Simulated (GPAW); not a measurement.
The system is DyN.

```
CELL_PARAMETERS angstrom
0.00000 2.45250 2.45250
2.45250 0.00000 2.45250
2.45250 2.45250 0.00000
ATOMIC_POSITIONS crystal
Dy 0.00000 0.00000 0.00000
N 0.50000 0.50000 0.50000
```

Base run:

```yaml
Program: GPAW 26.7.0
Functional: PBE
Potentials_or_basis: GPAW PAW data sets (gpaw-data 1.2.1)
Cutoff: 800 eV
Basis: pw
k_mesh: 9 × 9 × 9
Occupations: gaussian, width 0.016 eV
Spin: collinear spin, ferromagnetic start
Starting_moments: "[5.0, 0.0] μB"
```

Its results: pressure -2.8 GPa; net moment 5.02 μB per cell; site moments Dy +4.87; N +0.04 μB.

**Question.** The run is repeated on the same cell with these changes: functional from PBE to r2SCAN; occupations from gaussian, width 0.016 eV to fermi-dirac, width 0.05 eV. What comes out?

**Answer.** Pressure -4.7 GPa; net moment 5.02 μB per cell; site moments Dy +4.93; N +0.01 μB.

Caveats: one-centre terms of the f shell are cut off; the magnetic or orbital state may not be the lowest; the PAW data sets were made with another functional, which shifts forces and pressure a little (some runs).

Wall times with 2 atoms in the input: PBE single point, 94 s; r2SCAN band structure, 10 min. They ran on one thread of Arm Neoverse V1. The times give a sense of scale, and aren't a controlled comparison. The hosts were shared with other jobs, which can slow a run.
